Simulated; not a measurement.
# KMgH3 and RbMgH$_{3}$: one element swapped

```
H Mg K
1.0
     4.01557    0.00000    0.00000
     0.00000    4.01557    0.00000
     0.00000    0.00000    4.01557
H Mg K
3 1 1
Direct
  0.00000 0.50000 0.50000
  0.50000 0.00000 0.50000
  0.50000 0.50000 0.00000
  0.50000 0.50000 0.50000
  0.00000 0.00000 0.00000
```

Method: r2SCAN, PAW datasets, plane waves to 500 eV, 6×6×6 Γ-centred mesh, fermi-dirac occupations of width 0.100 eV. Spin: none. Single points at fixed atoms.

Now every K is replaced by Rb on the same fractional sites, and the cell goes from 12.95 to 14.57 Å³ an atom (a = 4.177 Å, b = 4.177 Å, c = 4.177 Å, α = 90.00°, β = 90.00°, γ = 90.00°; 6×6×6 Γ-centred mesh, fermi-dirac occupations of width 0.035 eV).

Q: Give the results for both cells and read them.

A: The runs give:

```
                  quantity   KMgH3  RbMgH$_{3}$
      gap on the mesh (eV)    3.14         2.70
            pressure (GPa)    -0.6         -1.9
formation energy (eV/atom)  -0.359       -0.324
```

Mean Bader charges in e: K +0.79 becomes Rb +0.77; H -0.81 → -0.81, Mg +1.65 → +1.65. Rb is about as electronegative as K (Pauling 0.82 against 0.82), and the charges barely move. The gap on the mesh goes from 3.14 to 2.70 eV.

Origins: KMgH3, a database entry at a slightly scaled volume; RbMgH3, a known structure type with other elements put in, at an estimated volume. An invented cell need not be a known compound.

Caveats: atoms and cells are not relaxed; pressure is positive in compression; a dash marks a value that doesn't apply or isn't given.

Run times: of two timed runs behind this (inputs of 5 atoms), the shorter took 26 s of wall time and the longer 55 s, on one thread (processor not recorded). The program was a development build.
